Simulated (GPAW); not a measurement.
Runs of GPAW 26.7.0 on ZnSe (Stilleite). Symmetry: F-43m, No. 216, cubic system. Conventional cell: a = 5.668 Å, b = 5.668 Å, c = 5.668 Å, α = 90.00°, β = 90.00°, γ = 90.00°. Se (site symmetry -43m) is surrounded by 4 Zn at 2.45 Å. Zn (site symmetry -43m) has 4 Se at 2.45 Å as nearest neighbours. 

| task | level | potentials or basis | spin | cell | k mesh | cutoff (eV) | maxiter | optimizer | fmax | max steps | convergence | mesh quality | gap on the mesh (eV) | pressure (GPa) | relaxed volume (Å³/atom) |
| --- | --- | --- | --- | --- | --- | --- | --- | --- | --- | --- | --- | --- | --- | --- | --- |
| relaxation of cell and atoms | RPBE | the program's PAW data sets (release 1.2.1) made for this functional, pw | off | relaxed | 8 × 8 × 8 | 600 | 150 | BFGS | 0.02 eV/Å | 40 | density=1e-05 forces=0.0001 | not flagged | 1.18 | 0.0 | (c) |
| relaxation of cell and atoms | LDA | the program's PAW data sets (release 1.2.1) made for this functional, pw | off | relaxed | 8 × 8 × 8 | 600 | 150 | BFGS | 0.05 eV/Å | 60 | density=1e-05 forces=0.0001 | not flagged | 1.30 | 0.3 | 21.41 |
| band structure | PBEsol | PAW data sets generated in the run's folder for this functional, pw | SOC, no magnetisation | as given | 6 × 6 × 6 | 600 | 150 | - | - | - | - | not flagged | 1.04 | (b) | - |
| single point | PBE0 | GPAW PAW data sets (gpaw-data 1.2.1), pw | off | as given | 3 × 3 × 3 | 450 | 60 | - | - | - | - | coarse | 3.16 | - | - |
| band structure | LDA | the program's PAW data sets (release 1.2.1) made for this functional, pw | off | as given | 8 × 8 × 8 | 600 | 150 | - | - | - | - | not flagged | 1.04 | -3.6 | - |
| band structure | BLYP | PAW data sets generated in the run's folder for this functional, pw | off | as given | 8 × 8 × 8 | 600 | 150 | - | - | - | - | not flagged | 1.25 | (a) | - |

Alike in all rows: smearing fermi-dirac 0.05 eV.

Problem. Estimate the missing entries.

Solution. (a) 5.1; (b) -1.1; (c) 24.52.

Caveats: some runs use coarse meshes; the real-space grid changes only in steps as the cell moves (some runs); spin-orbit coupling was added after a scalar SCF, so levels and gaps hold it while energy, forces, pressure and moments don't (some runs); this program's spin-orbit splittings come out too wide for heavy elements (some runs); exact exchange converges slowly with the k mesh, and this mesh is small (some runs); the PAW data sets were made with another functional, which shifts forces and pressure a little (some runs).

A k mesh can miss the band edges, and rows without SOC leave out spin-orbit coupling on Se.

Runs at the PBE level aren't shown here.

Wall-clock times with 2 atoms in the input: PBEsol band structure, 45 s; LDA cell relaxation, 52 s; LDA band structure, 64 s; RPBE cell relaxation, 70 s; BLYP band structure, 91 s; PBE0 single point, 5.1 min. They ran on one thread of Arm Neoverse V1 or Intel Xeon Platinum 8259CL (Skylake/Cascade Lake). Each time covers all that its run computed. The hosts were shared with other jobs, which can slow a run.
